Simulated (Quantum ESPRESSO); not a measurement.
# TiSeS: equation of state with LDA

The system is TiSeS.

```xyz
3
Lattice="3.4883 0.0000 0.0000 -1.7441 3.0209 0.0000 0.0000 0.0000 6.1819" Properties=species:S:1:pos:R:3 pbc="T T T"
Se    1.7441    1.0070    1.5035
Ti    0.0000    2.0140    6.0952
S     0.0000    0.0000    4.7651
```

The cell comes from a database or a generator and needn't be the stable form of this composition.

```
Program                     : Quantum ESPRESSO 7.5
Task                        : equation of state
Functional                  : LDA
Potentials or basis         : GBRV 1.5 LDA
Cutoff                      : 612 eV
Density cutoff              : 4898 eV
k mesh                      : 9 × 9 × 5
Occupations                 : fermi-dirac, width 0.05 eV
Spin                        : no spin polarisation
Form of the LDA correlation : PZ81
Mixing beta                 : 0.5
Most SCF iterations         : 120
SCF threshold               : 6e-10 Ry
```

* Equilibrium volume: 20.44 Å³/atom (rough: see the caveat)
* Bulk modulus at fixed shape and positions: 96 GPa (rough)

Energy against volume, from the lowest point:
| volume (Å³/atom) | energy (meV/atom) |
| --- | --- |
| 20.412 | 0.00 |
| 20.846 | 2.30 |
| 21.280 | 9.60 |
| 21.715 | 21.41 |
| 22.149 | 37.27 |
| 22.583 | 56.73 |
| 23.017 | 79.45 |

All runs of the series together: 4.3 min on 2 threads of Intel(R) Xeon(R) Platinum 8259CL CPU @ 2.50GHz (Skylake/Cascade Lake), with other jobs on the host.

Caveat: the minimum lies near or beyond the end of the volumes run; the cell was scaled at fixed shape and fractional positions, which overstates the stiffness of a crystal with free parameters, most of all of layers and chains.
